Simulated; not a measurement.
**CdTe: electron density at the nuclei under pressure**

```yaml
crystal:
  lattice:
    - [4.63327, 0.00000, 0.00000]
    - [-2.31663, 4.01253, 0.00000]
    - [0.00000, 0.00000, 7.60243]
  atoms:
    - { symbol: Cd, position: [0.33333, 0.66667, 0.00036] }
    - { symbol: Cd, position: [0.66667, 0.33333, 0.50036] }
    - { symbol: Te, position: [0.33333, 0.66667, 0.37464] }
    - { symbol: Te, position: [0.66667, 0.33333, 0.87464] }
```

Atoms are numbered in the order listed.

The conventional cell has a = 4.633 Å, b = 4.633 Å, c = 7.602 Å, α = 90.00°, β = 90.00°, γ = 120.00°. Cd (atom 1) has 4 Te at 2.84 to 2.85 Å as nearest neighbours. Te (atom 3) has 4 Cd at 2.84 to 2.85 Å as nearest neighbours.

Structure from Materials Project entry mp-12779 (possibly hypothetical), not relaxed further.

Spin–orbit coupling is left out, though it moves levels of the heavy atoms by tenths of an eV or more.

These are results of DFT, PBE, all-electron PAW with datasets made for the crystal, scalar-relativistic, not measurements.

Settings: a Γ-centred 8×8×4 k mesh, Fermi–Dirac smearing of 0.01 eV, cutoff 240 eV (chosen by the program for this cell), no spin polarisation.

The contact density is the mean electron density over the nuclear volume; its changes set Mössbauer isomer shifts. Changes below are taken from the unscaled cell, where it is 1.0359e+06 e/Å³ at Cd1, 1.46856e+06 e/Å³ at Te3.

```
V/V(cell)  P (GPa)  Δρ(0) Cd1 (e/Å³)  Δρ(0) Te3 (e/Å³)  Vzz Cd1 (10²¹ V/m²)  Vzz Te3 (10²¹ V/m²)
   0.9400      3.8                 ?             -3.64                 0.07                 0.90
   0.9600      2.8              1.30             -2.41                 0.07                 0.87
   0.9800      1.8              0.61             -1.19                 0.07                 0.84
   0.9900      1.4              0.29                 ?                 0.07                 0.82
   1.0000      1.0              0.00              0.00                 0.07                 0.81
   1.0100      0.6             -0.27              0.59                 0.07                 0.80
   1.0200      0.2             -0.53                 ?                 0.07                 0.78
   1.0400     -0.4             -0.98              2.32                 0.07                 0.76
   1.0600     -1.0             -1.36              3.44                 0.07                 0.73
```

Q: Give the missing entry: row "0.9900", column "Δρ(0) Te3 (e/Å³)".

A: -0.59.

Q: What belongs in the row "1.0200", column "Δρ(0) Te3 (e/Å³)"?

A: 1.17.

Q: Fill in "Δρ(0) Cd1 (e/Å³)" for the row "0.9400".

A: 2.09.

The datasets are made afresh for each cell, so very small changes are uncertain. Scalar relativity leaves out the p1/2 density at heavy nuclei.

Cost: 9 timed runs behind this (inputs of 4 atoms) took 13 to 47 s of wall time each (median 25 s), on one thread of various Arm Neoverse and Intel Xeon processors. Launch command: `dft run input.yaml --threads 1 --pin off --max-ram 4096MiB --backend cpu --events-out ev --progress --plain --runs-dir out`. The hosts were shared with other jobs. The program was a development build.
